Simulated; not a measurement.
A run of the program:

Contents of input.yaml:

```yaml
crystal:
  lattice:
    - [0.0, 2.75065, 2.75065]
    - [2.75065, 0.0, 2.75065]
    - [2.75065, 2.75065, 0.0]
  atoms:
    - { symbol: Br, position: [0.5, 0.5, 0.5] }
    - { symbol: Li, position: [0.0, 0.0, 0.0] }
kpoints:
  mp_grid: { grid: [8, 8, 8] }
scf:
  occupations: { method: fermi_dirac, width: 0.05 }
hamiltonian:
  xc: pbesol
  pseudopotentials: { kind: all_electron, lapw: { basis_error: 0.001 } }
output:
  forces: true
  stress: true
relax:
  f_tol: 0.01
  max_steps: 60
  cell: { p_target: 5 }
```

Potentials or basis: all-electron LAPW, scalar-relativistic.

Run with:

```console
$ dft run input.yaml --threads 1 --pin off --max-ram 3072MiB --backend cpu --events-out ev --progress --plain --runs-dir out
```

Hardware: 1 thread of AMD EPYC 7R13 Processor (Zen 3) (shared host).

Q: Estimate the wall time of this run.

A: Run time: 6.9 s on 1 thread of AMD EPYC 7R13 Processor (Zen 3), with other jobs on the host, peak memory 0.28 GiB. Counts: scf iterations 20, plane waves 169, k points 29, bands 18, ion steps 5.
